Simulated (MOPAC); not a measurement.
# ScCuO2 at PM7: moving one setting at a time

Which settings matter? One reference run, then one change at a time; some changes are unwise on purpose.

Computed with MOPAC 23.2.5 (PM7, atoms fixed, no spin polarisation, unless a step's input says otherwise).

**1. Starting point**

The structure is trigonal, space group R-3m (No. 166). The conventional cell has a = 3.216 Å, b = 3.216 Å, c = 17.031 Å, α = 90.00°, β = 90.00°, γ = 120.00°. Sc (site symmetry -3m) has 6 O at 2.12 Å as nearest neighbours. Around Cu (site symmetry -3m) lie 2 O at 1.82 Å. O (site symmetry 3m) has 1 Cu at 1.82 Å and 3 Sc at 2.12 Å as nearest neighbours.

As a file:

```cif
data_structure
_symmetry_space_group_name_H-M 'R-3m:H'
_symmetry_Int_Tables_number 166
_cell_length_a 3.2159
_cell_length_b 3.2159
_cell_length_c 17.0306
_cell_angle_alpha 90.000
_cell_angle_beta 90.000
_cell_angle_gamma 120.000
_cell_volume 152.53
loop_
_atom_site_label
_atom_site_type_symbol
_atom_site_symmetry_multiplicity
_atom_site_Wyckoff_symbol
_atom_site_fract_x
_atom_site_fract_y
_atom_site_fract_z
_atom_site_occupancy
Sc1 Sc 3 b 0.66667 0.33333 0.83333 1
Cu1 Cu 3 a 0.00000 0.00000 0.00000 1
O1 O 6 c 0.33333 0.66667 0.77363 1
```

**2. The reference run**

The gap of PM6 and PM7 is a difference of Hartree-Fock-like orbital energies, with no screening; it often comes out too large, and it hangs on the parameters.

run.mop reads:

```
PM7 1SCF GRADIENTS AUX(PRECISION=6) THREADS=1
crystal as a cluster of 3x3x1 conventional cells

Sc 0.000000 1 -0.000000 1 8.515300 1
Cu 0.000000 1 0.000000 1 0.000000 1
O 0.000000 1 -0.000000 1 1.821590 1
O 0.000000 1 -0.000000 1 15.209010 1
Sc -1.607930 1 2.785017 1 8.515300 1
Cu -1.607930 1 2.785017 1 0.000000 1
O -1.607930 1 2.785017 1 1.821590 1
O -1.607930 1 2.785017 1 15.209010 1
Sc -3.215861 1 5.570034 1 8.515300 1
Cu -3.215861 1 5.570034 1 0.000000 1
O -3.215861 1 5.570034 1 1.821590 1
O -3.215861 1 5.570034 1 15.209010 1
Sc 3.215861 1 -0.000000 1 8.515300 1
Cu 3.215861 1 0.000000 1 0.000000 1
O 3.215861 1 -0.000000 1 1.821590 1
O 3.215861 1 -0.000000 1 15.209010 1
Sc 1.607930 1 2.785017 1 8.515300 1
Cu 1.607930 1 2.785017 1 0.000000 1
O 1.607930 1 2.785017 1 1.821590 1
O 1.607930 1 2.785017 1 15.209010 1
Sc 1.607930 1 0.928339 1 14.192167 1
Cu 1.607930 1 0.928339 1 5.676867 1
O 1.607930 1 0.928339 1 7.498457 1
O 1.607930 1 0.928339 1 3.855277 1
Sc -0.000000 1 5.570034 1 8.515300 1
Cu -0.000000 1 5.570034 1 0.000000 1
O -0.000000 1 5.570034 1 1.821590 1
O 0.000000 1 5.570034 1 15.209010 1
Sc 0.000000 1 3.713356 1 14.192167 1
Cu 0.000000 1 3.713356 1 5.676867 1
O 0.000000 1 3.713356 1 7.498457 1
O 0.000000 1 3.713356 1 3.855277 1
Sc 0.000000 1 1.856678 1 2.838433 1
Cu 0.000000 1 1.856678 1 11.353734 1
O 0.000000 1 1.856678 1 13.175324 1
O 0.000000 1 1.856678 1 9.532143 1
Sc -1.607930 1 6.498373 1 14.192167 1
Cu -1.607930 1 6.498373 1 5.676867 1
O -1.607930 1 6.498373 1 7.498457 1
O -1.607930 1 6.498373 1 3.855277 1
Sc -1.607930 1 4.641695 1 2.838433 1
Cu -1.607930 1 4.641695 1 11.353734 1
O -1.607930 1 4.641695 1 13.175324 1
O -1.607930 1 4.641695 1 9.532143 1
Sc -3.215861 1 7.426712 1 2.838433 1
Cu -3.215861 1 7.426712 1 11.353734 1
O -3.215861 1 7.426712 1 13.175324 1
O -3.215861 1 7.426712 1 9.532143 1
Sc 6.431722 1 -0.000000 1 8.515300 1
Cu 6.431722 1 0.000000 1 0.000000 1
O 6.431722 1 -0.000000 1 1.821590 1
O 6.431722 1 -0.000000 1 15.209010 1
Sc 4.823791 1 2.785017 1 8.515300 1
Cu 4.823791 1 2.785017 1 0.000000 1
O 4.823791 1 2.785017 1 1.821590 1
O 4.823791 1 2.785017 1 15.209010 1
Sc 4.823791 1 0.928339 1 14.192167 1
Cu 4.823791 1 0.928339 1 5.676867 1
O 4.823791 1 0.928339 1 7.498457 1
O 4.823791 1 0.928339 1 3.855277 1
Sc 3.215861 1 5.570034 1 8.515300 1
Cu 3.215861 1 5.570034 1 0.000000 1
O 3.215861 1 5.570034 1 1.821590 1
O 3.215861 1 5.570034 1 15.209010 1
Sc 3.215861 1 3.713356 1 14.192167 1
Cu 3.215861 1 3.713356 1 5.676867 1
O 3.215861 1 3.713356 1 7.498457 1
O 3.215861 1 3.713356 1 3.855277 1
Sc 3.215861 1 1.856678 1 2.838433 1
Cu 3.215861 1 1.856678 1 11.353734 1
O 3.215861 1 1.856678 1 13.175324 1
O 3.215861 1 1.856678 1 9.532143 1
Sc 1.607930 1 6.498373 1 14.192167 1
Cu 1.607930 1 6.498373 1 5.676867 1
O 1.607930 1 6.498373 1 7.498457 1
O 1.607930 1 6.498373 1 3.855277 1
Sc 1.607930 1 4.641695 1 2.838433 1
Cu 1.607930 1 4.641695 1 11.353734 1
O 1.607930 1 4.641695 1 13.175324 1
O 1.607930 1 4.641695 1 9.532143 1
Sc 0.000000 1 7.426712 1 2.838433 1
Cu 0.000000 1 7.426712 1 11.353734 1
O 0.000000 1 7.426712 1 13.175324 1
O 0.000000 1 7.426712 1 9.532143 1
Sc 8.039652 1 0.928339 1 14.192167 1
Cu 8.039652 1 0.928339 1 5.676867 1
O 8.039652 1 0.928339 1 7.498457 1
O 8.039652 1 0.928339 1 3.855277 1
Sc 6.431722 1 3.713356 1 14.192167 1
Cu 6.431722 1 3.713356 1 5.676867 1
O 6.431722 1 3.713356 1 7.498457 1
O 6.431722 1 3.713356 1 3.855277 1
Sc 6.431722 1 1.856678 1 2.838433 1
Cu 6.431722 1 1.856678 1 11.353734 1
O 6.431722 1 1.856678 1 13.175324 1
O 6.431722 1 1.856678 1 9.532143 1
Sc 4.823791 1 6.498373 1 14.192167 1
Cu 4.823791 1 6.498373 1 5.676867 1
O 4.823791 1 6.498373 1 7.498457 1
O 4.823791 1 6.498373 1 3.855277 1
Sc 4.823791 1 4.641695 1 2.838433 1
Cu 4.823791 1 4.641695 1 11.353734 1
O 4.823791 1 4.641695 1 13.175324 1
O 4.823791 1 4.641695 1 9.532143 1
Sc 3.215861 1 7.426712 1 2.838433 1
Cu 3.215861 1 7.426712 1 11.353734 1
O 3.215861 1 7.426712 1 13.175324 1
O 3.215861 1 7.426712 1 9.532143 1
Tv 9.647582 1 0.000000 1 0.000000 1
Tv -4.823791 1 8.355051 1 0.000000 1
Tv 0.000000 1 -0.000000 1 17.030600 1
```

Launch:

```sh
mopac run.mop
```

The log of the run, cut to the lines that bear on the results:

```text
[...]
          CARTESIAN COORDINATES
    NO.       ATOM           X           Y           Z
     1        Sc          0.0000     -0.0000      8.5153
     2        Cu          0.0000      0.0000      0.0000
     3         O          0.0000     -0.0000      1.8216
     4         O          0.0000     -0.0000     15.2090
     5        Sc         -1.6079      2.7850      8.5153
     6        Cu         -1.6079      2.7850      0.0000
     7         O         -1.6079      2.7850      1.8216
     8         O         -1.6079      2.7850     15.2090
     9        Sc         -3.2159      5.5700      8.5153
    10        Cu         -3.2159      5.5700      0.0000
    11         O         -3.2159      5.5700      1.8216
[...]
           Empirical Formula: O54 Sc27 Cu27  =   108 atoms
[...]
     SCF FIELD WAS ACHIEVED
[...]
                                                       MOPAC v23.2.5 Linux
          FINAL HEAT OF FORMATION =      -4590.10893 KCAL/MOL =  -19205.01574 KJ/MOL
          H.o.F. per unit cell    =       -170.00403 KCAL, for 27 unit cells, unit cell = O2 Sc1 Cu1
          GRADIENT NORM           =       2019.31695          =       194.30887 PER ATOM
          IONIZATION POTENTIAL    =          7.960035 EV
          HOMO LUMO ENERGIES (EV) =         -7.960 -4.278
          NO. OF FILLED LEVELS    =        351
          MOLECULAR WEIGHT        =       3793.5189         POINT GROUP:  C1
          VOLUME OF UNIT CELL     =       1372.769 CUBIC ANGSTROMS
          DENSITY                 =          4.589 GRAMS/CC
                              A   =          9.648 ANGSTROMS
                              B   =          9.648 ANGSTROMS
                              C   =         17.031 ANGSTROMS
[...]
              NET ATOMIC CHARGES AND DIPOLE CONTRIBUTIONS
  ATOM NO.   TYPE          CHARGE      No. of ELECS.   s-Pop       p-Pop       d-Pop
    1         Sc           1.833835        1.1662     0.53565     0.62946     0.00105
    2         Cu           0.840360       10.1596     0.33059     0.05234     9.77671
    3          O          -1.336814        7.3368     1.91188     5.42494
    4          O          -1.336810        7.3368     1.91188     5.42493
    5         Sc           1.833919        1.1661     0.53562     0.62941     0.00105
    6         Cu           0.841400       10.1586     0.33043     0.05232     9.77585
    7          O          -1.336888        7.3369     1.91188     5.42501
    8          O          -1.336888        7.3369     1.91188     5.42500
    9         Sc           1.833793        1.1662     0.53568     0.62948     0.00105
   10         Cu           0.839544       10.1605     0.33073     0.05236     9.77736
   11          O          -1.336811        7.3368     1.91186     5.42495
   12          O          -1.336806        7.3368     1.91186     5.42495
[...]
 * JOB ENDED NORMALLY *
[...]
```

Wall time 87 s (1 thread of Arm Neoverse V1, shared host); peak memory 0.12 GiB.

Gap 3.68 eV. The 108 atoms of the cluster fold only a few k-points onto the zone centre, so gap and energy may not be converged in the cluster's size.

**3. Change: method = MNDO**

Changes to run.mop since step 2:

```diff
@@ -1,2 +1,2 @@
-PM7 1SCF GRADIENTS AUX(PRECISION=6) THREADS=1
+MNDO 1SCF GRADIENTS AUX(PRECISION=6) THREADS=1
 crystal as a cluster of 3x3x1 conventional cells
```

Launch:

```sh
mopac run.mop
```

The log of the run:

```text
[... start of the log left out ...]
   101        Sc          4.8238      4.6417      2.8384
   102        Cu          4.8238      4.6417     11.3537
   103         O          4.8238      4.6417     13.1753
   104         O          4.8238      4.6417      9.5321
   105        Sc          3.2159      7.4267      2.8384
   106        Cu          3.2159      7.4267     11.3537
   107         O          3.2159      7.4267     13.1753
   108         O          3.2159      7.4267      9.5321

  O: (MNDO): M.J.S. DEWAR, W. THIEL, J. AM. CHEM. SOC., 99, 4899, (1977)
 DATA ARE NOT AVAILABLE FOR ELEMENT NO. 21
 DATA ARE NOT AVAILABLE FOR ELEMENT NO. 29

          SOME ELEMENTS HAVE BEEN SPECIFIED FOR WHICH
          NO PARAMETERS ARE AVAILABLE.  CALCULATION STOPPED.

          Parameters for some elements are missing

           Empirical Formula: O54 Sc27 Cu27  =   108 atoms

 ******************************************************************************
 *                                                                            *
 *     Error and normal termination messages reported in this calculation     *
 *                                                                            *
 * Parameters for some elements are missing                                   *
 * JOB ENDED NORMALLY                                                         *
 *                                                                            *
 ******************************************************************************

 TOTAL JOB TIME:             0.01 SECONDS

 == MOPAC DONE ==
```

Run time: 0.06 s. Hardware: 1 thread of Arm Neoverse V1, shared host; peak memory 0.014 GiB.

The program refused the job: «Parameters for some elements are missing».

**4. Change: CUTOFP = 10**

Changes to run.mop since step 3:

```diff
@@ -1,2 +1,2 @@
-MNDO 1SCF GRADIENTS AUX(PRECISION=6) THREADS=1
+PM7 1SCF CUTOFP=10 GRADIENTS AUX(PRECISION=6) THREADS=1
 crystal as a cluster of 3x3x1 conventional cells
```

Launch:

```sh
mopac run.mop
```

The log of the run, cut to the lines that bear on the results:

```text
[...]
           Empirical Formula: O54 Sc27 Cu27  =   108 atoms
[...]
     SCF FIELD WAS ACHIEVED
[...]
                                                       MOPAC v23.2.5 Linux
          FINAL HEAT OF FORMATION =      -4668.66317 KCAL/MOL =  -19533.68669 KJ/MOL
          H.o.F. per unit cell    =       -172.91345 KCAL, for 27 unit cells, unit cell = O2 Sc1 Cu1
          GRADIENT NORM           =       1682.82632          =       161.93005 PER ATOM
          IONIZATION POTENTIAL    =          7.813082 EV
          HOMO LUMO ENERGIES (EV) =         -7.813 -4.146
          NO. OF FILLED LEVELS    =        351
          MOLECULAR WEIGHT        =       3793.5189         POINT GROUP:  C1
          VOLUME OF UNIT CELL     =       1372.769 CUBIC ANGSTROMS
          DENSITY                 =          4.589 GRAMS/CC
                              A   =          9.648 ANGSTROMS
                              B   =          9.648 ANGSTROMS
                              C   =         17.031 ANGSTROMS
[...]
              NET ATOMIC CHARGES AND DIPOLE CONTRIBUTIONS
  ATOM NO.   TYPE          CHARGE      No. of ELECS.   s-Pop       p-Pop       d-Pop
    1         Sc           1.843010        1.1570     0.53321     0.62275     0.00103
    2         Cu           0.846511       10.1535     0.32568     0.05178     9.77603
    3          O          -1.344204        7.3442     1.91240     5.43181
    4          O          -1.344211        7.3442     1.91240     5.43182
    5         Sc           1.843090        1.1569     0.53317     0.62271     0.00103
    6         Cu           0.852454       10.1475     0.32534     0.05170     9.77050
    7          O          -1.345100        7.3451     1.91247     5.43263
    8          O          -1.345095        7.3451     1.91247     5.43262
    9         Sc           1.842796        1.1572     0.53320     0.62297     0.00103
   10         Cu           0.856467       10.1435     0.32527     0.05166     9.76661
   11          O          -1.345943        7.3459     1.91251     5.43343
   12          O          -1.345880        7.3459     1.91251     5.43337
[...]
 * JOB ENDED NORMALLY *
[...]
```

Run time: 79 s. Hardware: 1 thread of Arm Neoverse V1, shared host; peak memory 0.12 GiB.

Against the reference run the gap moves by -0.02 eV and the energy by -31.5 meV/atom.

**5. Change: method = RM1**

Changes to run.mop since step 4:

```diff
@@ -1,2 +1,2 @@
-PM7 1SCF CUTOFP=10 GRADIENTS AUX(PRECISION=6) THREADS=1
+RM1 1SCF GRADIENTS AUX(PRECISION=6) THREADS=1
 crystal as a cluster of 3x3x1 conventional cells
```

Launch:

```sh
mopac run.mop
```

The log of the run:

```text
[... start of the log left out ...]
   101        Sc          4.8238      4.6417      2.8384
   102        Cu          4.8238      4.6417     11.3537
   103         O          4.8238      4.6417     13.1753
   104         O          4.8238      4.6417      9.5321
   105        Sc          3.2159      7.4267      2.8384
   106        Cu          3.2159      7.4267     11.3537
   107         O          3.2159      7.4267     13.1753
   108         O          3.2159      7.4267      9.5321

  O: (RM1): G.B. ROCHA, R.O. FREIRE, A.M.SIMAS, J.J.P. STEWART, J. COMP. CHEM. 27, 1101 (2006)
 DATA ARE NOT AVAILABLE FOR ELEMENT NO. 21
 DATA ARE NOT AVAILABLE FOR ELEMENT NO. 29

          SOME ELEMENTS HAVE BEEN SPECIFIED FOR WHICH
          NO PARAMETERS ARE AVAILABLE.  CALCULATION STOPPED.

          Parameters for some elements are missing

           Empirical Formula: O54 Sc27 Cu27  =   108 atoms

 ******************************************************************************
 *                                                                            *
 *     Error and normal termination messages reported in this calculation     *
 *                                                                            *
 * Parameters for some elements are missing                                   *
 * JOB ENDED NORMALLY                                                         *
 *                                                                            *
 ******************************************************************************

 TOTAL JOB TIME:             0.01 SECONDS

 == MOPAC DONE ==
```

Run time: 0.05 s. Hardware: 1 thread of Arm Neoverse V1, shared host; peak memory 0.014 GiB.

The program refused the job: «Parameters for some elements are missing».

**6. Change: method = PM6-ORG**

Changes to run.mop since step 5:

```diff
@@ -1,2 +1,2 @@
-RM1 1SCF GRADIENTS AUX(PRECISION=6) THREADS=1
+PM6-ORG 1SCF GRADIENTS AUX(PRECISION=6) THREADS=1
 crystal as a cluster of 3x3x1 conventional cells
```

Launch:

```sh
mopac run.mop
```

The log of the run:

```text
[... start of the log left out ...]
    96         O          6.4317      1.8567      9.5321
    97        Sc          4.8238      6.4984     14.1922
    98        Cu          4.8238      6.4984      5.6769
    99         O          4.8238      6.4984      7.4985
   100         O          4.8238      6.4984      3.8553
   101        Sc          4.8238      4.6417      2.8384
   102        Cu          4.8238      4.6417     11.3537
   103         O          4.8238      4.6417     13.1753
   104         O          4.8238      4.6417      9.5321
   105        Sc          3.2159      7.4267      2.8384
   106        Cu          3.2159      7.4267     11.3537
   107         O          3.2159      7.4267     13.1753
   108         O          3.2159      7.4267      9.5321

          DATA ARE NOT AVAILABLE FOR ELEMENT NO. 21

          Parameters for some elements are missing

           Empirical Formula: O54 Sc27 Cu27  =   108 atoms

 ******************************************************************************
 *                                                                            *
 *     Error and normal termination messages reported in this calculation     *
 *                                                                            *
 * Parameters for some elements are missing                                   *
 * JOB ENDED NORMALLY                                                         *
 *                                                                            *
 ******************************************************************************

 TOTAL JOB TIME:             0.01 SECONDS

 == MOPAC DONE ==
```

It took 0.05 s on 1 thread of Arm Neoverse V1, shared host; peak memory 0.014 GiB.

The program refused the job: «Parameters for some elements are missing».

**7. Change: method = PM8**

Changes to run.mop since step 6:

```diff
@@ -1,2 +1,2 @@
-PM6-ORG 1SCF GRADIENTS AUX(PRECISION=6) THREADS=1
+PM8 1SCF GRADIENTS AUX(PRECISION=6) THREADS=1
 crystal as a cluster of 3x3x1 conventional cells
```

Launch:

```sh
mopac run.mop
```

The log of the run:

```text
[... start of the log left out ...]
   101        Sc          4.8238      4.6417      2.8384
   102        Cu          4.8238      4.6417     11.3537
   103         O          4.8238      4.6417     13.1753
   104         O          4.8238      4.6417      9.5321
   105        Sc          3.2159      7.4267      2.8384
   106        Cu          3.2159      7.4267     11.3537
   107         O          3.2159      7.4267     13.1753
   108         O          3.2159      7.4267      9.5321

 DATA ARE NOT AVAILABLE FOR ELEMENT NO.  8
 DATA ARE NOT AVAILABLE FOR ELEMENT NO. 21
 DATA ARE NOT AVAILABLE FOR ELEMENT NO. 29

          SOME ELEMENTS HAVE BEEN SPECIFIED FOR WHICH
          NO PARAMETERS ARE AVAILABLE.  CALCULATION STOPPED.

          Parameters for some elements are missing

           Empirical Formula: O54 Sc27 Cu27  =   108 atoms

 ******************************************************************************
 *                                                                            *
 *     Error and normal termination messages reported in this calculation     *
 *                                                                            *
 * Parameters for some elements are missing                                   *
 * JOB ENDED NORMALLY                                                         *
 *                                                                            *
 ******************************************************************************

 TOTAL JOB TIME:             0.02 SECONDS

 == MOPAC DONE ==
```

Wall time 0.05 s (1 thread of Arm Neoverse V1, shared host); peak memory 0.014 GiB.

The program refused the job: «Parameters for some elements are missing».

**8. Change: cluster = 1x1x1**

run.mop reads:

```
PM7 1SCF GRADIENTS AUX(PRECISION=6) THREADS=1
crystal as a cluster of 1x1x1 conventional cells

Sc 0.000000 1 -0.000000 1 8.515300 1
Cu 0.000000 1 0.000000 1 0.000000 1
O 0.000000 1 -0.000000 1 1.821590 1
O 0.000000 1 -0.000000 1 15.209010 1
Sc 1.607930 1 0.928339 1 14.192167 1
Cu 1.607930 1 0.928339 1 5.676867 1
O 1.607930 1 0.928339 1 7.498457 1
O 1.607930 1 0.928339 1 3.855277 1
Sc -0.000000 1 1.856678 1 2.838433 1
Cu -0.000000 1 1.856678 1 11.353734 1
O -0.000000 1 1.856678 1 13.175324 1
O -0.000000 1 1.856678 1 9.532143 1
Tv 3.215861 1 0.000000 1 0.000000 1
Tv -1.607930 1 2.785017 1 0.000000 1
Tv 0.000000 1 -0.000000 1 17.030600 1
```

Launch:

```sh
mopac run.mop
```

The log of the run:

```text
[... start of the log left out ...]
    10        Cu         -0.0000      1.8567     11.3537
    11         O         -0.0000      1.8567     13.1753
    12         O         -0.0000      1.8567      9.5321

 General Reference for PM7:
 "Optimization of Parameters for Semiempirical Methods VI: More Modifications to the
 NDDO Approximations and Re-optimization of Parameters", J. J. P. Stewart, J. Mol. Mod., 1:32, 19 (2013)

           Empirical Formula: O6 Sc3 Cu3  =    12 atoms

          Translation vector length 1:    3.216 Angstroms
          Translation vector length 2:    3.216 Angstroms
          Translation vector length 3:   17.031 Angstroms

          Distance between faces 2 and 3 is unreasonably small: 2.785 Angstroms, min: 4.000
          Distance between faces 1 and 3 is unreasonably small: 2.785 Angstroms, min: 4.000

          One or more translation vectors are unreasonably small
          To over-ride this safety check, add keyword 'GEO-OK'

 ******************************************************************************
 *                                                                            *
 *     Error and normal termination messages reported in this calculation     *
 *                                                                            *
 * One or more translation vectors are unreasonably small                     *
 * JOB ENDED NORMALLY                                                         *
 *                                                                            *
 ******************************************************************************

 TOTAL JOB TIME:             0.00 SECONDS

 == MOPAC DONE ==
```

Wall time 0.05 s (1 thread of Arm Neoverse V1, shared host); peak memory 0.014 GiB.

The program refused the job.

**9. Results**

| change | ends | gap (eV) | energy (meV/atom) | pressure (GPa) | time |
| --- | --- | --- | --- | --- | --- |
| none | converged | 3.68 | 0 | – | 87 s |
| method = MNDO | refused | – | – | – | 0.06 s |
| CUTOFP = 10 | converged | -0.02 | -31.5 | – | 79 s |
| method = RM1 | refused | – | – | – | 0.05 s |
| method = PM6-ORG | refused | – | – | – | 0.05 s |
| method = PM8 | refused | – | – | – | 0.05 s |
| cluster = 1x1x1 | refused | – | – | – | 0.05 s |

The first row holds values, the others changes from it. Keys are the program's: temperature in eV (tblite) or K (CP2K), cutoffs in Ry, CUTOFP in Å. CUTOFP = 10 moves the energy by -31.5 meV/atom. 5 of the 6 changes gave no result. The changed runs test settings; they are no properties of the crystal.
